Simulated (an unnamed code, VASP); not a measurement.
# InAs in two plane-wave programs, part 3 of 3

One calculation is typed for both programs; each brings its own data sets. How far apart do they land? The structure shown is the end of the unnamed-code relaxation below.

VASP 6.6.1 and the unnamed code.

So far: The structure; the unnamed code: relaxation, r2SCAN; VASP: single point, r2SCAN.

## Step 3: VASP: single point, r2SCAN (continued)

Level of this step: r2SCAN; plane waves and PAW (As, In_d) (VASP).

Numbers of over 12 decimals in the logs are rounded to 6 here.

OUTCAR, selected parts (step 3):

```text
ion  position               nearest neighbor table
   1  0.752  0.752  0.748-   2 2.65   2 2.65   2 2.66   2 2.66
   2  0.998  0.998  0.002-   1 2.65   1 2.65   1 2.66   1 2.66

  LATTYP: Found a body centered orthorhombic cell.
 ALAT       =     4.3189008687
 B/A-ratio  =     1.0200946556
 C/A-ratio  =     1.3988679213

 Subroutine GETGRP returns: Found  2 space group operations
 (whereof  2 operations were pure point group operations)

The static configuration has the point symmetry C_1h.

   k-points           NKPTS =   1728   k-points in BZ     NKDIM =   1728   number of bands    NBANDS=     15

   dimension x,y,z NGX =    36 NGY =   36 NGZ =   36
   dimension x,y,z NGXF=    72 NGYF=   72 NGZF=   72

   ENCUT  =  550.0 eV  40.42 Ry    6.36 a.u.   8.26  8.26  8.42*2*pi/ulx,y,z

   NELECT =      18.0000    total number of electrons

 k-points in reciprocal lattice and weights: Points of the shifted mesh
   0.04166667  0.04166667  0.04166667       0.001
   0.04166667  0.04166667  0.12500000       0.001
   0.04166667  0.04166667  0.20833333       0.001
   0.04166667  0.04166667  0.29166667       0.001
   0.04166667  0.04166667  0.37500000       0.001
   0.04166667  0.04166667  0.45833333       0.001
   0.04166667  0.04166667  0.54166667       0.001
   0.04166667  0.04166667  0.62500000       0.001
   0.04166667  0.04166667  0.70833333       0.001
[...]
0.95833333  0.95833333  0.87500000       0.001
   0.95833333  0.95833333  0.95833333       0.001

 average (electrostatic) potential at core
       1 -54.5034       2-102.5497

 E-fermi :   4.1539

 k-point     1 :       0.0417    0.0417    0.0417
  band No.  band energies     occupation
    ...
      5     -10.7611      2.00000
      6      -8.1442      2.00000
      7       3.2798      2.00000
      8       3.8766      2.00000
      9       3.8903      2.00000
     10       4.4175      0.00000
     11       8.0694      0.00000
     12       8.1435      0.00000
     13       8.2834      0.00000
     14      11.9155      0.00000
    ...

 k-point     2 :       0.0417    0.0417    0.1250
  band No.  band energies     occupation
    ...
      5     -10.7617      2.00000
      6      -8.0534      2.00000
      7       2.3534      2.00000
      8       3.6581      2.00000
      9       3.8385      2.00000
     10       5.1160      0.00000
     11       8.0847      0.00000
     12       8.3630      0.00000
     13       8.4475      0.00000
     14      12.4164      0.00000
    ...

 k-point     3 :       0.0417    0.0417    0.2083
  band No.  band energies     occupation
    ...
      5     -10.7615      2.00000
      6      -7.8337      2.00000
      7       1.1693      2.00000
      8       3.3666      2.00000
      9       3.6405      2.00000
     10       5.5607      0.00000
     11       8.4773      0.00000
     12       8.6136      0.00000
     13       8.8361      0.00000
     14      12.5831      0.00000
    ...

  Total       -0.2555410     -0.2555410      0.0117537     -0.2702515     -0.0012424     -0.0012424
  in kB       -7.1230229     -7.1230229      0.3276247     -7.5330674     -0.0346298     -0.0346307
  external PRESSURE =      -4.6394737 kB  Pullay stress =       0.0000000 kB

  energy-cutoff  :      550.00
  volume of cell :       57.48
      direct lattice vectors                 reciprocal lattice vectors
     0.030683776  3.084607868  3.020785940    -0.163723781  0.163723781  0.165519838
     3.084607868  0.030683776  3.020785940     0.163723781 -0.163723781  0.165519838
     3.115291644  3.115291644 -0.000000000     0.160498617  0.160498617 -0.165519838

 POSITION                                       TOTAL-FORCE (eV/Angst)
 -----------------------------------------------------------------------------------
      4.67289      4.67289      4.54084        -0.000006     -0.000006      0.000023
      3.11534      3.11534      6.03191         0.000006      0.000006     -0.000023
 -----------------------------------------------------------------------------------
    total drift:                                0.000010      0.000010     -0.000584

  FREE ENERGIE OF THE ION-ELECTRON SYSTEM (eV)
  ---------------------------------------------------
  free  energy   TOTEN  =       -38.0575827783 eV

  energy  without entropy=      -38.0575827783  energy(sigma->0) =      -38.05758278

 total charge
# of ion       s       p       d       tot
------------------------------------------
    1        1.216   1.590   0.021   2.826
    2        0.835   0.725   9.886  11.446
--------------------------------------------------
tot          2.050   2.315   9.907  14.272

[... 3 further parts left out ...]
```

The run ends at a pressure of -0.46 GPa.

## Step 4: Comparison

Known differences besides the potentials themselves: VASP keeps PBE cores, the unnamed code makes them for the functional; the data sets hold 28 valence electrons in the unnamed code (on its PAW soft_1 files) and 18 in VASP; the cutoff is 500 eV in the unnamed code and 550 eV in VASP; the unnamed code's pressure holds a Pulay correction, VASP's none. Total energies have different zeros and are not compared.

Compared:

| quantity | unnamed code | VASP | difference |
| --- | --- | --- | --- |
| pressure (GPa) | -0.50 | -0.46 | -0.03 |
| gap on the k mesh (eV) | 0.527 | 0.527 | 0.000 |

A gap on the mesh is an upper bound, since the band edges may lie between its points.

## Step 5: What came out

```
difference in gap on the k mesh (single point, r2SCAN) : -5.0e-5 eV
```

What this shows: The difference in gap on the k mesh is -5.0e-5 eV (single point, r2SCAN), within the 0.08 eV picked in this series as the mark of a large difference. The data sets hold unlike numbers of valence electrons (28 in the unnamed code and 18 in VASP), so part of the differences may come from the potentials. 1 further pair of this series is not shown here. How closely two codes agree says nothing of how well the functional describes the real material.

What the underlying runs cost (r2SCAN, InAs, 2 atoms, k-mesh 12×12×12), on shared hosts:

| program | run | cutoff | hardware | wall time |
| --- | --- | --- | --- | --- |
| VASP | SCF | 550 eV | 2 MPI ranks of Intel Xeon 6975P-C (Granite Rapids) | not given |
| unnamed code | cell relaxation | 500 eV | 4 threads of AMD EPYC 9B45 (Zen 5) | 43 s |

[Lines on the potential files, build, host, timing and source positions are cut from VASP's logs without a mark.]

[Logs are printed without paths, hosts, clocks, repeated set-up lines and the standing remarks that a program may print on its own settings, such as how far it seeks lower states.]

[Hosts, paths, dates, database ids (printed as entryN), source tags and the programs' standing remarks are cut or masked in the printed files.]

[VASP runs that did not converge can be left out without a line of their own.]
